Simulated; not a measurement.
Program: an electronic-structure code.

input.yaml

```yaml
crystal:
  lattice:
    - [5.533434, 0.0, 0.0]
    - [0.0, 5.533434, 0.0]
    - [0.0, 0.0, 5.533434]
  atoms:
    - { symbol: Ca, position: [0.0, 0.0, 0.0] }
    - { symbol: F, position: [0.25, 0.25, 0.25] }
    - { symbol: F, position: [0.75, 0.75, 0.75] }
    - { symbol: Ca, position: [0.5, 0.5, 0.0] }
    - { symbol: F, position: [0.75, 0.75, 0.25] }
    - { symbol: F, position: [0.25, 0.25, 0.75] }
    - { symbol: Ca, position: [0.5, 0.0, 0.5] }
    - { symbol: F, position: [0.75, 0.25, 0.75] }
    - { symbol: F, position: [0.25, 0.75, 0.25] }
    - { symbol: Ca, position: [0.0, 0.5, 0.5] }
    - { symbol: F, position: [0.25, 0.75, 0.75] }
    - { symbol: F, position: [0.75, 0.25, 0.25] }
basis:
  ecutwfc: 420.0
kpoints:
  mp_grid: { grid: [2, 2, 2] }
hamiltonian:
  xc: pbesol
  pseudopotentials: { kind: paw, paw: { folder: soft_1 } }
scf:
  occupations: { method: fermi_dirac, width: 0.3 }
  lower_state_search: "off"
  max_iter: 91
md:
  timestep: 2
  n_steps: 25
  ensemble: nvt_langevin
  initial_velocities: maxwell_boltzmann
  seed: 938859
  friction: 0.02
```

Command:

```bash
$ dft run input.yaml --threads 1 --pin off --max-ram 3072MiB --backend cpu --events-out ev --progress --plain --runs-dir out
```

**Question.** What happens when this is run?

**Answer.** The input was rejected before any iteration.

```
Error: invalid value for `md.temperature`: is required — the nvt_* ensembles, npt_langevin and the maxwell_boltzmann velocity draw need a target temperature in K
```

The PBEsol dynamics run behind this (12 atoms in its input) lasted 0.02 s of wall time on one thread of Arm Neoverse V2. The host was shared, so the time is rough. The program was a development build.
